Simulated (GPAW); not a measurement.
# InAs (P6_3mc) in GPAW: notebook

The runs below take InAs through band structure, with LDA.

All numbers are computed with GPAW 26.7.0; they aren't measurements. Logs are shortened: lines on timing, memory, paths and dates and some standing lists are left out, and cuts for length are marked. The log counts tension as positive stress, the text compression.

## (1) Starting point

It takes space group P6_3mc (No. 186, hexagonal). The conventional cell has a = 4.311 Å, b = 4.311 Å, c = 7.089 Å, α = 90.00°, β = 90.00°, γ = 120.00°. In (site symmetry 3m) has 4 As at 2.64 to 2.65 Å as nearest neighbours. As (site symmetry 3m) has 4 In at 2.64 to 2.65 Å as nearest neighbours.

Measurements of this composition are mostly on another form, of space group No. 216.

## (2) Band structure, LDA

Input file run.py:

```python
from ase.dft.bandgap import bandgap
from ase.io import read, write
from ase.units import GPa
from gpaw import GPAW, PW, setup_paths

setup_paths.insert(0, '.')

atoms = read('InAs.cif')

calc = GPAW(mode=PW(600),
            xc='LDA',
            kpts={'size': (5, 5, 3), 'gamma': True},
            occupations={'name': 'fermi-dirac', 'width': 0.05},
            setups={'As': 'jth', 'In': 'jth'},
            nbands=-13,
            convergence={'density': 1e-05, 'energy': 1e-05},
            maxiter=150,
            txt='gpaw.txt')
atoms.calc = calc
energy = atoms.get_potential_energy()
forces = atoms.get_forces()
stress = atoms.get_stress()
calc.write('gs.gpw')
write('result.traj', atoms)
print(f'Energy: {energy:.6f} eV')
print('Forces (eV/A):')
print(forces.round(4))
print('Stress (GPa):', (stress / GPa).round(3))
print('Fermi level:', round(calc.get_fermi_level(), 4), 'eV')
print(f'Gap: {bandgap(calc)[0]:.4f} eV, direct: {bandgap(calc, direct=True)[0]:.4f} eV')

path = atoms.cell.bandpath('GMKGALHA,LM,KH', npoints=80, eps=1e-4)
bs_calc = calc.fixed_density(kpts=path, symmetry='off', nbands=-30,
                             convergence={'bands': 'CBM+6.0', 'eigenstates': 1e-6}, txt='bands.txt')
bs = bs_calc.band_structure()
bs.write('bs.json')
print(f'Gap on the path: {bandgap(bs_calc)[0]:.4f} eV')
```

Input file InAs.cif:

```cif
data_InAs
_cell_length_a 4.31139970
_cell_length_b 4.31139970
_cell_length_c 7.08878558
_cell_angle_alpha 90.00000000
_cell_angle_beta 90.00000000
_cell_angle_gamma 120.00000000
_space_group_name_H-M_alt 'P6_3mc'
_space_group_name_Hall 'P 6c -2c'
_space_group_IT_number 186
loop_
_space_group_symop_operation_xyz
'x,y,z'
'x-y,x,z+1/2'
'-y,x-y,z'
'-x,-y,z+1/2'
'-x+y,-x,z'
'y,-x+y,z+1/2'
'y,x,z+1/2'
'x,x-y,z'
'x-y,-y,z+1/2'
'-y,-x,z'
'-x,-x+y,z+1/2'
'-x+y,y,z'
loop_
_atom_site_label
_atom_site_type_symbol
_atom_site_symmetry_multiplicity
_atom_site_Wyckoff_symbol
_atom_site_fract_x
_atom_site_fract_y
_atom_site_fract_z
_atom_site_occupancy
In1 In 2 b 0.3333333333 0.6666666667 0.0005881400 1
As1 As 2 b 0.3333333333 0.6666666667 0.3749118600 1
```

Potentials or basis: JTH PAW 2.0, LDA, pw.

Run with:

```console
> OMP_NUM_THREADS=1 python run.py
```

gpaw.txt:

```text
__  _  _
 | _ |_)|_||  |
 |__||  | ||/\| - 26.7.0

Input parameters:
  mode=PW(ecut=600.0),
  convergence={'density': 1e-05, 'energy': 1e-05},
  kpts=MonkhorstPack(size=(5, 5, 3), gamma=True),
  maxiter=150,
  nbands=-13,
  occupations=Occupations(name='fermi-dirac', width=0.05),
  setups={'As': 'jth', 'In': 'jth'},
  xc=XC(name='LDA')

Diagonalizing LCAO Hamiltonian
Converting LCAO to pw mode

            As

        As  In

        In

Atoms  # Å, Bohr magnetons
|   | symbol |         x |        y |        z |    initial magnetic moments |
|---|--------|-----------|----------|----------|-----------------------------|
| 0 |     In | -0.000000 | 2.489188 | 0.004169 | ( 0.0000,  0.0000,  0.0000) |
| 1 |     In |  2.155700 | 1.244594 | 3.548562 | ( 0.0000,  0.0000,  0.0000) |
| 2 |     As | -0.000000 | 2.489188 | 2.657670 | ( 0.0000,  0.0000,  0.0000) |
| 3 |     As |  2.155700 | 1.244594 | 6.202063 | ( 0.0000,  0.0000,  0.0000) |

Unit cell  # Å
| periodic |         x |        y |        z |  lengths |     angles |
|----------|-----------|----------|----------|----------|------------|
|      yes |  4.311400 | 0.000000 | 0.000000 | 4.311400 |  90.000000 |
|      yes | -2.155700 | 3.733782 | 0.000000 | 4.311400 |  90.000000 |
|      yes |  0.000000 | 0.000000 | 7.088786 | 7.088786 | 120.000000 |

Number of symmetries: 6
Symmetry operations  # r_c * U_cc + t_c -> r_c
|   | kind |            matrix            |
|---|------|------------------------------|
| 0 |  σ   |  1, 1, 0,  0,-1, 0,  0, 0, 1 |
| 1 |  E   |  1, 0, 0,  0, 1, 0,  0, 0, 1 |
| 2 |  C3  |  0, 1, 0, -1,-1, 0,  0, 0, 1 |
| 3 |  σ   |  0,-1, 0, -1, 0, 0,  0, 0, 1 |
| 4 |  σ   | -1, 0, 0,  1, 1, 0,  0, 0, 1 |
| 5 |  C3  | -1,-1, 0,  1, 0, 0,  0, 0, 1 |

BZ-sampling:
  Number of BZ points: 75
  Number of IBZ points: 12

  Monkhorst-Pack size: [5, 5, 3]
  Monkhorst-Pack shift: [0, 0, 0]

K-points  # in reciprocal-cell coordinates
|     |                                coordinates |     weight |
|-----|--------------------------------------------|------------|
|   0 | (  0.00000000,   0.00000000,   0.00000000) | 0.01333333 |
|   1 | (  0.00000000,   0.00000000,   0.33333333) | 0.02666667 |
|   2 | (  0.20000000,   0.00000000,  -0.33333333) | 0.08000000 |
|   3 | (  0.20000000,   0.00000000,   0.00000000) | 0.08000000 |
|   4 | (  0.20000000,   0.00000000,   0.33333333) | 0.08000000 |
|   5 | (  0.40000000,  -0.20000000,   0.00000000) | 0.08000000 |
|   6 | (  0.40000000,  -0.20000000,   0.33333333) | 0.16000000 |
|   7 | (  0.40000000,   0.00000000,  -0.33333333) | 0.08000000 |
|   8 | (  0.40000000,   0.00000000,   0.00000000) | 0.08000000 |
|   9 | (  0.40000000,   0.00000000,   0.33333333) | 0.08000000 |
| ... |                                            |            |
|  11 | (  0.40000000,   0.40000000,   0.33333333) | 0.16000000 |

Plane wave coefficients: 3823
Cutoff: 600.0 eV

Spin-components: 1 (collinear spins)
Bands:           41
Projectors:      24
Spin-degeneracy: 2
Datatype:        complex128

Parallelization:
  kpt:    1
  domain: 1
  band:   1

Density:
  Valence electrons: 56.0
  Components: 1
  Grid points: [25 25 42]
  Charge: 0.0  # |e|

Potential:
  Grid points: [25 25 42]

species:
  In:
    name:    Indium
    Z:       49.0
    valence: 13
    core:    36
    charge:  0.0  # [|e|]
    compensation charges:
      type: bessel
      rc: 0.74  # [Å]
      lmax: 2
    cutoffs:
      filter: 1.33  # [Å]
      core: 2.51  # [Å]
    projectors
    | kind |    occ | energy [eV] | rcut [Å] |
    |------|--------|-------------|----------|
    |   5s |  2.000 |      -8.482 |    1.065 |
    |    s |        |      27.211 |    0.958 |
    |   5p |  1.000 |      -2.698 |    1.065 |
    |    p |        |      54.423 |    1.065 |
    |   4d | 10.000 |     -18.718 |    0.902 |
    |    d |        |      20.409 |    0.902 |

    Using partial waves for In as LCAO basis

  As:
    name:    Arsenic
    Z:       33.0
    valence: 15
    core:    18
    charge:  0.0  # [|e|]
    compensation charges:
      type: bessel
      rc: 0.90  # [Å]
      lmax: 2
    cutoffs:
      filter: 1.11  # [Å]
      core: 1.88  # [Å]
    projectors
    | kind |    occ | energy [eV] | rcut [Å] |
    |------|--------|-------------|----------|
    |   4s |  2.000 |     -14.700 |    1.113 |
    |    s |        |      27.211 |    1.113 |
    |   4p |  3.000 |      -5.342 |    1.113 |
    |    p |        |      27.211 |    1.113 |
    |   3d | 10.000 |     -40.897 |    1.113 |
    |    d |        |       0.000 |    1.113 |

    Using partial waves for As as LCAO basis

Reference energy: -442685.747065  # eV

eigensolver:
  PPCG
  Converge bands: occupied
  niter=2

density mixing:
  MSR1-Mixer
  Pratt-step length: 0.05
  Maximum mixing coefficient: 0.75
  Old densities: 10
  SVD Regularization: 0.005
  Good broyden scale: 1.0
  Trust region scale: 1.0
  Backstep threshold: 4.0
  History deletion threshold: 6.0
  Fourier metric: weight=20.0, sigma=0.015

occupation numbers:
  Fermi-Dirac:
    width: 0.0500  # eV

poisson solver:
  ecut: 4800.0  # eV

xc functional:
  name: None

convergence criteria:
- Maximum integral of absolute [dens]ity change: 1e-05 electrons / valence electron
- Maximum [total energy] change in last 3 cyles: 1e-05 eV / valence electron
- Maximum integral of absolute [eigenst]ate change: 4e-08 eV^2 / valence electron
maximum number of iterations: 150

SCF iterations
|iter     | |      energy | eigst |  dens |
|---------|-|-------------|-------|-------|
|iter:   1| |  -16.634209 | -0.18 |       |
|iter:   2| |  -16.601870 | -2.01 | -1.37 |
|iter:   3| |  -16.465948 | -1.37 | -1.38 |
|iter:   4| |  -15.968978 | -2.01 | -1.55 |
|iter:   5| |  -15.965203 | -3.68 | -2.16 |
|iter:   6| |  -15.964394 | -4.34 | -2.77 |
|iter:   7| |  -15.964070 | -5.34 | -3.12 |
|iter:   8| |  -15.964065c| -6.46 | -3.69 |
|iter:   9| |  -15.964065c| -7.79c| -4.47 |
|iter:  10| |  -15.964065c| -7.79c| -4.91 |
|iter:  11| |  -15.964065c| -8.16c| -5.26c|

Converged in 11 steps
Energy contributions relative to reference atoms: (reference = -442685.747065)

Energy contributions:
  Kinetic:           8.658457
  Coulomb:          -6.200804
  Zero:              0.819990
  External:          0.000000
  Xc:              -19.240542
  Entropy:          -0.002332
  Spinorbit:         0.000000
  ----------------------------
  Free energy:     -15.965231
  Extrapolated:    -15.964065

dipole moment: (-0.001466, -0.002538, -43.844033)  # |e|*Ang

Fermi level: 5.022
Eigenvalues  # (at kpt = [0.000, 0.000, 0.000])
| band index |      eig [eV] | occ [0-2] |
|------------|---------------|-----------|
|          0 |       -30.115 |     2.000 |
|        ... |               |           |
|         21 |        -5.407 |     2.000 |
|         22 |        -0.743 |     2.000 |
|         23 |         3.991 |     2.000 |
|         24 |         3.991 |     2.000 |
|         25 |         4.409 |     2.000 |
|         26 |         4.905 |     1.825 |
[... 8 lines left out ...]
|         35 |        11.886 |     0.000 |
|         36 |        12.351 |     0.000 |
|        ... |               |           |
|         40 |        14.372 |     0.000 |

No gap
No difference between direct/indirect transitions

Forces  # eV/Ang
|        x |        y |        z |
|----------|----------|----------|
|  0.00000 | -0.00000 |  0.01356 |  # In   0
| -0.00000 |  0.00000 |  0.01354 |  # In   1
|  0.00000 | -0.00000 | -0.01355 |  # As   2
| -0.00000 |  0.00000 | -0.01353 |  # As   3

Stress tensor  # eV/Ang^3
|         x |        y |        z |
|-----------|----------|----------|
|  0.013509 | 0.000000 | 0.000000 |
| -0.000000 | 0.013509 | 0.000000 |
|  0.000000 | 0.000000 | 0.014757 |

# Writing to gs.gpw (mode='')
```

It took 3.2 min on 1 thread of Arm Neoverse V2, shared host; peak memory 0.61 GiB.

Results:

- Free energy: -15.9652 eV
- Pressure: -2.2 GPa
- Largest force: 0.014 eV/Å
- Band gap along the path: none (metal or under the smearing width)

Forces on the atoms (eV/Å):
```
In   0.000  0.000  0.014
In   0.000  0.000  0.014
As   0.000  0.000 -0.014
As   0.000  0.000 -0.014
```

Levels at the corners of the path, in eV from the Fermi level:
```
point  band 25  band 26  band 27  band 28  band 29  band 30  band 31  band 32
    Γ    -1.03    -0.61    -0.12    -0.01    -0.01     0.48     3.63     3.63
    M    -3.42    -2.29    -1.94    -1.01     1.48     1.86     3.50     4.54
    K    -3.76    -2.51    -2.51    -2.28     2.43     3.88     3.88     5.68
    Γ    -1.03    -0.61    -0.12    -0.01    -0.01     0.48     3.63     3.63
    A    -0.58    -0.58    -0.58    -0.58     1.02     1.02     4.28     4.28
    L    -1.85    -1.85    -1.74    -1.74     1.21     1.21     3.03     3.03
    H    -3.16    -3.16    -1.46    -1.46     1.95     1.95     4.45     4.45
    A    -0.58    -0.58    -0.58    -0.58     1.02     1.02     4.28     4.28
    L    -1.85    -1.85    -1.74    -1.74     1.21     1.21     3.03     3.03
    M    -3.42    -2.29    -1.94    -1.01     1.48     1.86     3.50     4.54
    K    -3.76    -2.51    -2.51    -2.28     2.43     3.88     3.88     5.68
    H    -3.16    -3.16    -1.46    -1.46     1.95     1.95     4.45     4.45
```

Caveat: the program truncates these outside data sets; spin-orbit coupling is left out, which moves the levels of the heavy elements; this crystal is a semiconductor, whose small gap the functional closes, so the metal is an error of the method.

## (3) Band structure, LDA

Changes to run.py since step 2:

```diff
@@ -3,9 +3,7 @@
 from ase.units import GPa
-from gpaw import GPAW, PW, setup_paths
+from gpaw import GPAW, PW
 
-setup_paths.insert(0, '.')
+atoms = read('POSCAR')
 
-atoms = read('InAs.cif')
-
-calc = GPAW(mode=PW(600),
+calc = GPAW(mode=PW(800),
             xc='LDA',
@@ -13,3 +11,3 @@
             occupations={'name': 'fermi-dirac', 'width': 0.05},
-            setups={'As': 'jth', 'In': 'jth'},
+            setups='hgh',
             nbands=-13,
```

Input file POSCAR:

```
InAs
1.0
    4.3113997005      0.0000000000      0.0000000000
   -2.1556998503      3.7337816665      0.0000000000
    0.0000000000      0.0000000000      7.0887855800
In As
2 2
Direct
    0.3333333333      0.6666666667      0.0005881400
    0.6666666667      0.3333333333      0.5005881400
    0.3333333333      0.6666666667      0.3749118600
    0.6666666667      0.3333333333      0.8749118600
```

Potentials or basis: HGH pseudopotentials, pw.

Run with:

```console
> OMP_NUM_THREADS=1 python run.py
```

gpaw.txt:

```text
__  _  _
 | _ |_)|_||  |
 |__||  | ||/\| - 26.7.0

Input parameters:
  mode=PW(ecut=800.0),
  convergence={'density': 1e-05, 'energy': 1e-05},
  kpts=MonkhorstPack(size=(5, 5, 3), gamma=True),
  maxiter=150,
  nbands=-13,
  occupations=Occupations(name='fermi-dirac', width=0.05),
  setups={'default': 'hgh'},
  xc=XC(name='LDA')

Diagonalizing LCAO Hamiltonian
Converting LCAO to pw mode

            As

        As  In

        In

Atoms  # Å, Bohr magnetons
|   | symbol |         x |        y |        z |    initial magnetic moments |
|---|--------|-----------|----------|----------|-----------------------------|
| 0 |     In | -0.000000 | 2.489188 | 0.004169 | ( 0.0000,  0.0000,  0.0000) |
| 1 |     In |  2.155700 | 1.244594 | 3.548562 | ( 0.0000,  0.0000,  0.0000) |
| 2 |     As | -0.000000 | 2.489188 | 2.657670 | ( 0.0000,  0.0000,  0.0000) |
| 3 |     As |  2.155700 | 1.244594 | 6.202063 | ( 0.0000,  0.0000,  0.0000) |

Unit cell  # Å
| periodic |         x |        y |        z |  lengths |     angles |
|----------|-----------|----------|----------|----------|------------|
|      yes |  4.311400 | 0.000000 | 0.000000 | 4.311400 |  90.000000 |
|      yes | -2.155700 | 3.733782 | 0.000000 | 4.311400 |  90.000000 |
|      yes |  0.000000 | 0.000000 | 7.088786 | 7.088786 | 120.000000 |

Number of symmetries: 6
Symmetry operations  # r_c * U_cc + t_c -> r_c
|   | kind |            matrix            |
|---|------|------------------------------|
| 0 |  σ   |  1, 1, 0,  0,-1, 0,  0, 0, 1 |
| 1 |  E   |  1, 0, 0,  0, 1, 0,  0, 0, 1 |
| 2 |  C3  |  0, 1, 0, -1,-1, 0,  0, 0, 1 |
| 3 |  σ   |  0,-1, 0, -1, 0, 0,  0, 0, 1 |
| 4 |  σ   | -1, 0, 0,  1, 1, 0,  0, 0, 1 |
| 5 |  C3  | -1,-1, 0,  1, 0, 0,  0, 0, 1 |
[... 123 lines left out ...]
maximum number of iterations: 150

SCF iterations
|iter     | |      energy | eigst |  dens |
|---------|-|-------------|-------|-------|
|iter:   1| | -460.899107 | -0.46 |       |
|iter:   2| | -460.821509 | -2.55 | -0.84 |
|iter:   3| | -460.465999 | -2.11 | -0.87 |
|iter:   4| | -460.461858 | -3.94 | -1.51 |
|iter:   5| | -460.461599 | -4.89 | -2.04 |
|iter:   6| | -460.461611 | -6.19 | -2.96 |
|iter:   7| | -460.461612c| -7.11 | -3.60 |
|iter:   8| | -460.461611c| -7.81c| -3.85 |
|iter:   9| | -460.461611c| -8.09c| -4.35 |
|iter:  10| | -460.461611c| -8.82c| -5.15c|

Converged in 10 steps
Energy contributions relative to reference atoms: (reference = 0.000000)

Energy contributions:
  Kinetic:         203.978238
  Coulomb:        -544.944343
  Zero:              5.145184
  External:          0.000000
  Xc:             -124.639504
  Entropy:          -0.002374
  Spinorbit:         0.000000
  ----------------------------
  Free energy:    -460.462798
  Extrapolated:   -460.461611

dipole moment: (0.000000, -0.000000, -7.182153)  # |e|*Ang

Fermi level: 2.321
Eigenvalues  # (at kpt = [0.000, 0.000, 0.000])
| band index |      eig [eV] | occ [0-2] |
|------------|---------------|-----------|
|          0 |        -9.368 |     2.000 |
|          1 |        -8.195 |     2.000 |
|          2 |        -3.350 |     2.000 |
|          3 |         1.317 |     2.000 |
|          4 |         1.317 |     2.000 |
|          5 |         1.947 |     1.999 |
[... 9 lines left out ...]
|         15 |         9.433 |     0.000 |
|         16 |         9.928 |     0.000 |
|        ... |               |           |
|         20 |        11.776 |     0.000 |

No gap
No difference between direct/indirect transitions

Forces  # eV/Ang
|        x |        y |        z |
|----------|----------|----------|
| -0.00000 | -0.00000 | -0.00076 |  # In   0
|  0.00000 |  0.00000 | -0.00076 |  # In   1
| -0.00000 |  0.00000 |  0.00074 |  # As   2
| -0.00000 |  0.00000 |  0.00080 |  # As   3

Stress tensor  # eV/Ang^3
|        x |        y |        z |
|----------|----------|----------|
| 0.029084 | 0.000000 | 0.000000 |
| 0.000000 | 0.029084 | 0.000000 |
| 0.000000 | 0.000000 | 0.029917 |

# Writing to gs.gpw (mode='')
```

bands.txt:

```text
Diagonalizing LCAO Hamiltonian
Converting LCAO to pw mode
convergence criteria:
- Maximum integral of absolute [eigenst]ate change: 1e-06 eV^2 / valence electron
maximum number of iterations: 150

SCF iterations
|iter     | |      energy | eigst |  dens |
[... 86 lines left out ...]
         [0.5       , 0.        , 0.08333333],
         [0.5       , 0.        , 0.        ],
         [0.33333333, 0.33333333, 0.        ],
         [0.33333333, 0.33333333, 0.08333333],
         [0.33333333, 0.33333333, 0.16666667],
         [0.33333333, 0.33333333, 0.25      ],
         [0.33333333, 0.33333333, 0.33333333],
         [0.33333333, 0.33333333, 0.41666667],
         [0.33333333, 0.33333333, 0.5       ]])),
  maxiter=150,
  nbands=-30,
  occupations=Occupations(name='fermi-dirac', width=0.05),
  setups={'default': 'hgh'},
  symmetry=Symmetry(point_group=False, time_reversal=False),
  xc=XC(name='LDA')
```

It took 2.3 min on 1 thread of Arm Neoverse V2, shared host; peak memory 0.66 GiB.

Results:

- Free energy: -460.4628 eV
- Pressure: -4.7 GPa
- Band gap along the path: none (metal or under the smearing width)

Levels at the corners of the path, in eV from the Fermi level:
```csv
point,band 6,band 7,band 8,band 9,band 10,band 11
Γ,-0.37,-0.11,-0.01,-0.01,0.66,3.75
M,-2.22,-1.89,-0.98,1.59,2.06,3.60
K,-2.46,-2.46,-2.24,2.52,4.15,4.15
Γ,-0.37,-0.11,-0.01,-0.01,0.66,3.75
A,-0.56,-0.56,-0.56,1.21,1.21,4.40
L,-1.79,-1.69,-1.69,1.35,1.35,3.13
H,-3.10,-1.41,-1.41,2.09,2.09,4.57
A,-0.56,-0.56,-0.56,1.21,1.21,4.40
L,-1.79,-1.69,-1.69,1.35,1.35,3.13
M,-2.22,-1.89,-0.98,1.59,2.06,3.60
K,-2.46,-2.46,-2.24,2.52,4.15,4.15
H,-3.10,-1.41,-1.41,2.09,2.09,4.57
```

Caveat: spin-orbit coupling is left out, which moves the levels of the heavy elements; HGH potentials are hard and often keep d shells in the core, so these values are rough; this crystal is a semiconductor, whose small gap the functional closes, so the metal is an error of the method.
